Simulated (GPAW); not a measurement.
Crystal: AlNi.

```xyz
2
Lattice="1.9387 -1.9532 0.0000 1.9387 1.9532 0.0000 0.0000 0.0000 3.0994" Properties=species:S:1:pos:R:3 pbc="T T T"
Ni    1.9387    0.0000    1.5497
Al    0.0000    0.0000    0.0000
```

The cell comes from a database or a generator and needn't be the stable form of this composition.

```yaml
Program: GPAW 26.7.0
Task: relaxation of cell and atoms
Functional: PBEsol
Dispersion: D3(BJ)
Potentials_or_basis: PAW data sets generated in the run's folder for this functional
Cutoff: 600 eV
Basis: pw
k_mesh: 6 × 6 × 6
Occupations: fermi-dirac, width 0.05 eV
Spin: collinear spin, ferromagnetic start
Starting_moments: "[1.0, 0.0] μB"
```

At the start: pressure -4.2 GPa; volume 11.74 Å³/atom.

Question: Where does the relaxation end?

Answer: Over 8 steps the energy falls by 9.9 meV/atom and the volume is 11.46 Å³/atom (-2.3 %); space group P4/mmm (No. 123, to 0.05 Å); moment 0.00 μB per cell.

The path:
```tsv
step	energy change (eV)	largest force (eV/Å)	pressure (GPa)	volume (Å³)
1	0.0000	0.0000	-4.19	23.47
2	-0.0044	0.0000	-3.08	23.32
3	-0.0116	0.0000	0.97	22.80
4	-0.0124	0.0000	1.01	22.80
5	-0.0187	0.0000	0.22	22.89
6	-0.0196	0.0000	0.02	22.91
7	-0.0196	0.0000	-0.04	22.92
8	-0.0197	0.0000	-0.08	22.92
```

Final structure:
```
Ni Al
1.0
     1.96256   -1.96217    0.00000
     1.96256    1.96217    0.00000
     0.00000    0.00000    2.97645
Ni Al
1 1
Cartesian
  1.9626 0.0000 1.4882
  0.0000 0.0000 0.0000
```

Caveat: the k mesh is coarse (spacing up to 0.38 Å⁻¹), so the values aren't converged; each step starts from the last one's moments, so a moment once lost doesn't come back; the stock nickel data set gives pressures a few GPa off other programs; the real-space grid changes only in steps as the cell moves; pairwise dispersion overbinds metals, which lowers pressure and volume.

Time and hardware: the PBEsol+D3(BJ) cell relaxation behind this (2 atoms in its input) needed 2.7 min of wall time on one thread of Arm Neoverse V2. The host was shared with other jobs, which can slow a run.
